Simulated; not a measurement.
**Debugging a calculation of Cu3Sn**

Someone meant to compute Cu3Sn with PBE, plane waves and PAW and wrote this input.

```yaml
crystal:
  lattice:
    - [4.32, 0.0, 0.0]
    - [0.0, 5.49, 0.0]
    - [0.0, 0.0, 4.74]
  atoms:
    - { symbol: Cu, position: [0.5, 0.0, 0.333] }
    - { symbol: Cu, position: [0.0, 0.5, 0.667] }
    - { symbol: Cu, position: [0.0, 0.25, 0.167] }
    - { symbol: Cu, position: [0.0, 0.75, 0.167] }
    - { symbol: Cu, position: [0.5, 0.75, 0.833] }
    - { symbol: Cu, position: [0.5, 0.25, 0.833] }
    - { symbol: Sn, position: [0.0, 0.0, 0.667] }
    - { symbol: Sn, position: [0.5, 0.5, 0.333] }
basis:
  ecutwfc: 420
kpoints:
  mp_grid: { grid: [8, 8, 8] }
hamiltonian:
  xc: gga
scf:
  occupations: { method: gaussian, width: 0.1 }
output:
  forces: true
  stress: true
  eigenvalues: true
```

Command:

```bash
dft run input.yaml --threads 2 --pin off --max-ram 5120MiB --backend cpu --events-out ev --progress --plain --runs-dir out
```

The program printed:

```text
Error: YAML parse error: error: line 20 column 7: hamiltonian.xc: unknown variant `gga`, expected one of `lda`, `lda-pw`, `pw92`, `pbe`, `pbesol`, `rpbe`, `revpbe`, `blyp`, `pbe0`, `revpbe0`, `b3lyp`, `b3lyp5`, `hse06`, `wpbeh`, `hiss`, `lc_wpbe`, `cam_b3lyp`, `hf`, `r2scan`, `r2scanh`, `r2scan0`, `r2scan50`
  --> <input>:20:7
   |
18 |   mp_grid: { grid: [8, 8, 8] }
19 | hamiltonian:
20 |   xc: gga
   |       ^ hamiltonian.xc: unknown variant `gga`, expected one of `lda`, `lda-pw`, `pw92`, `pbe`, `pbesol`, `rpbe`, `revpbe`, `blyp`, `pbe0`, `revpbe0`, `b3lyp`, `b3lyp5`, `hse06`, `wpbeh`, `hiss`, `lc_wpbe`, `cam_b3lyp`, `hf`, `r2scan`, `r2scanh`, `r2scan0`, `r2scan50`
21 | scf:
22 |   occupations: { method: gaussian, width: 0.1 }
   |
```

Problem. Name the fault and the cure.

Solution. The fault is a functional's name that the program doesn't know. The name isn't in the program's list. The cure is a listed name.

The change to the input:

```diff
 hamiltonian:
-  xc: gga
+  xc: pbe
```

The mended run converges, with a pressure of 4.55 GPa, a largest force of 0.536 eV/Å, no gap.

The mended run took 90 s on 2 threads of Intel(R) Xeon(R) Processor @ 2.50GHz (Skylake/Cascade Lake), on a shared host, peak memory 1.1 GiB.